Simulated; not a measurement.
## Relaxation of AgPt

Computed with DFT PBE, scalar-relativistic, plane waves, PAW. (420 eV cutoff, 15×15×4 k-mesh, Gaussian smearing of 0.10 eV, no spin polarisation)

What was changed: biaxial strain in the a-b plane, c and atoms relaxed: -4.5 %.

Spin–orbit coupling is left out, which can shift energies with elements as heavy as these.

Input:

```yaml
crystal:
  lattice:
    - [2.6877107204, 0.0, 0.0]
    - [-1.3438553602, 2.3276257619, 0.0]
    - [0.0, 0.0, 14.7529372325]
  atoms:
    - { symbol: Ag, position: [0.0, 0.0, 0.0] }
    - { symbol: Ag, position: [0.6666666667, 0.3333333333, 0.3333333333] }
    - { symbol: Ag, position: [0.3333333333, 0.6666666667, 0.6666666667] }
    - { symbol: Pt, position: [0.6666666667, 0.3333333333, 0.8333333333] }
    - { symbol: Pt, position: [0.3333333333, 0.6666666667, 0.1666666667] }
    - { symbol: Pt, position: [0.0, 0.0, 0.5] }
basis:
  ecutwfc: 420
kpoints:
  mp_grid: { grid: [15, 15, 4] }
hamiltonian:
  xc: pbe
scf:
  occupations: { method: gaussian, width: 0.1 }
output:
  forces: true
  stress: true
  eigenvalues: true
relax:
  adjacent_minimum: "off"
  f_tol: 0.008
  max_steps: 40
  cell: { stress_tol: 0.05, fix: [a, b, gamma] }
```

F is the free energy. Steps run on the plane waves of an earlier cell, but the last one, and at times one on the way, on a freshly chosen basis, so a repeated geometry can differ a little in energy. The held parts of the cell keep their stress, so P needn't end at zero.

Steps:

| step | F − F(1) (eV) | largest force component (eV/Å) | V (Å³/atom) | P (GPa) |
| --- | --- | --- | --- | --- |
| 1 | 0.0000 | 0.000 | 15.382 | 15.58 |
| 2 | 0.0026 | 0.000 | 15.783 | 11.39 |
| 3 | -0.0113 | 0.000 | 15.578 | 13.41 |
| 4 | -0.0114 | 0.000 | 15.573 | 13.46 |
| 5 | -0.0119 | 0.000 | 15.573 | 13.46 |

Relaxed structure:

```yaml
crystal:
  lattice:
    - [2.68771, 0.00000, 0.00000]
    - [-1.34386, 2.32763, 0.00000]
    - [0.00000, 0.00000, 14.93568]
  atoms:
    - { symbol: Ag, position: [0.00000, 0.00000, 0.00000] }
    - { symbol: Ag, position: [0.66667, 0.33333, 0.33333] }
    - { symbol: Ag, position: [0.33333, 0.66667, 0.66667] }
    - { symbol: Pt, position: [0.66667, 0.33333, 0.83333] }
    - { symbol: Pt, position: [0.33333, 0.66667, 0.16667] }
    - { symbol: Pt, position: [0.00000, 0.00000, 0.50000] }
```

It takes space group R-3m (No. 166, trigonal). The conventional cell has a = 2.688 Å, b = 2.688 Å, c = 14.936 Å, α = 90.00°, β = 90.00°, γ = 120.00°. Around Ag (site symmetry -3m) lie 6 Ag at 2.69 Å and 6 Pt at 2.93 Å. Around Pt (site symmetry -3m) lie 6 Pt at 2.69 Å and 6 Ag at 2.93 Å.

The run converged. The run took about 80 core-seconds.